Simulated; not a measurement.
**LiCa₂Si₃ — coordination and 43Ca quadrupole coupling**

Cell: a Materials Project structure (computed, not necessarily an observed phase), atoms as given.

Space group Pnnm (No. 58); a = 10.4978, b = 11.2370, c = 4.3771 Å.

```csv
site,Wyckoff,site symmetry,x,y,z
Li,4g,..m,0.8609,0.2825,0.5000
Ca5,4g,..m,0.5506,0.3492,0.5000
Ca9,4g,..m,0.8217,0.5745,0.5000
Si13,4g,..m,0.8919,0.0393,0.5000
Si17,4g,..m,0.9651,0.4016,0.0000
Si21,4g,..m,0.2553,0.6327,0.0000
```

One atom of each set is listed.

Computed with an electronic-structure code: DFT, PBE, plane waves and PAW, scalar-relativistic, 420 eV cutoff, Γ-centred 3×3×7 k-points, Fermi–Dirac smearing 0.05 eV.

Q(43Ca) = -40.80 mb.

Problem. Rank these Ca sites by |C_Q|, smallest first.
A. Ca5: 7 Si at 2.96–3.12 Å, 3 Li at 3.31–3.34 Å, 1 Ca at 3.55 Å; also 4 Ca at 3.81–4.02 Å
B. Ca9: 9 Si at 3.14–3.36 Å, 1 Li at 3.31 Å; also 3 Li at 3.70–3.73 Å

Solution. A (0.643 MHz, η = 0.88), B (1.27 MHz, η = 0.02).

The run finds no gap above 0.1 eV (a metal, or nearly one), so the gradients can move by 10 % or more with the k-mesh.

Timing: the run behind this (24 atoms in its input) needed 1.7 min of wall time on one thread of Arm Neoverse V1. The command was `dft run input.yaml --threads 1 --pin off --max-ram 2560MiB --backend cpu --events-out ev --progress --plain --runs-dir out`. The host was shared, and the program was a development build.
